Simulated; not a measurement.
The system is Ca2AsI.

```
CELL_PARAMETERS angstrom
2.19850 1.26930 7.43000
-2.19850 1.26930 7.43000
0.00000 -2.53861 7.43000
ATOMIC_POSITIONS crystal
I 0.00000 0.00000 0.00000
As 0.50000 0.50000 0.50000
Ca 0.76870 0.76870 0.76870
Ca 0.23130 0.23130 0.23130
```

Base run:

| Property | Result |
| --- | --- |
| Program | unnamed code |
| Functional | PBEsol |
| Potentials or basis | built-in PAW |
| Cutoff | 420 eV (not typed: the program's choice for these potentials) |
| k mesh | 4 × 4 × 4 |
| Occupations | fermi-dirac, width 0.05 eV |
| Spin | no spin polarisation |

Its results: band gap on the k mesh 1.48 eV, indirect (least direct gap 1.79 eV); pressure -1.4 GPa; largest force 0.059 eV/Å.

Task: The run is repeated on the same cell with these changes: functional from PBEsol to r2SCAN; cutoff from 420 eV (not typed: the program's choice for these potentials) to 500 eV (not typed: the program's choice for these potentials). What comes out?

Result: Band gap on the k mesh 1.88 eV, indirect (least direct gap 2.19 eV); pressure -0.1 GPa; largest force 0.038 eV/Å.

r2SCAN gives the wider gap, since meta-GGAs in the generalised Kohn-Sham scheme recover part of the derivative discontinuity.

Caveats: spin-orbit coupling is left out, which moves the levels of the heavy elements; the PAW data sets come from PBE, with cores solved anew for the run's functional, which leaves a small shift of forces and pressure.

Wall time of the runs with 4 atoms in the input: PBEsol band structure, 8.4 s; r2SCAN band structure, 15 s. They ran on 2 threads of Arm Neoverse V2. Launch command: `dft run input.yaml --threads 2 --pin off --max-ram 5632MiB --backend cpu --events-out ev --progress --plain --runs-dir out`. The times give a sense of scale, and aren't a controlled comparison. The hosts were shared, and the program was a development build.
